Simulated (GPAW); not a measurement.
Runs of GPAW 26.7.0 on BaC2. The structure is tetragonal, space group I4/mmm (No. 139). The conventional cell has a = 4.407 Å, b = 4.407 Å, c = 7.269 Å, α = 90.00°, β = 90.00°, γ = 90.00°. Ba (site symmetry 4/mmm) is surrounded by 10 C at 3.00 to 3.18 Å. C (site symmetry 4mm) has 1 C at 1.26 Å as nearest neighbours. The cell comes from a database or a generator and needn't be the stable form of this composition.

```csv
task,level,potentials or basis,smearing,valence bands,conduction bands,response ecut,maxiter,response k mesh,gap on the mesh (eV),pressure (GPa),largest force (eV/Å)
single point,PBEsol,"PAW data sets generated in the run's folder for this functional, pw",fermi-dirac 0.05 eV,-,-,-,120,-,1.58,-1.9,0.01
dielectric tensor,LDA,"the program's PAW data sets (release 1.2.1) made for this functional, pw",fermi-dirac 0.001 eV,-,-,80 eV,150,15 × 15 × 15,1.53,-,-
single point,LDA,"the program's PAW data sets (release 1.2.1) made for this functional, pw",fermi-dirac 0.05 eV,-,-,-,120,-,1.53,(a),0.55
dielectric tensor,PBEsol,"PAW data sets generated in the run's folder for this functional, pw",fermi-dirac 0.001 eV,-,-,80 eV,150,15 × 15 × 15,1.58,-,-
```

Alike in all rows: no spin polarisation; cell as given; k mesh 7 × 7 × 7; cutoff (eV) 600.

Task: Estimate the missing entries.

Result: (a) -3.8.

Caveats: spin-orbit coupling is left out, which moves the levels of the heavy elements; an odd mesh through Γ misses points on the zone boundary, where band edges often lie; the cutoff is short for stress and forces, so pressures can be off by a GPa or more (some runs); the long-wavelength limit can be off by a per cent or two (some runs).

A k mesh can miss the band edges, and the runs leave out spin-orbit coupling on Ba.

Timing: 4 timed runs behind this (inputs of 3 atoms) took 36 s to 23 min of wall time each, on one thread of Arm Neoverse V1 or Arm Neoverse V2. Of these: LDA single point, 36 s; PBEsol single point, 41 s. The times give a sense of scale, and aren't a controlled comparison. The hosts were shared with other jobs, which can slow a run.
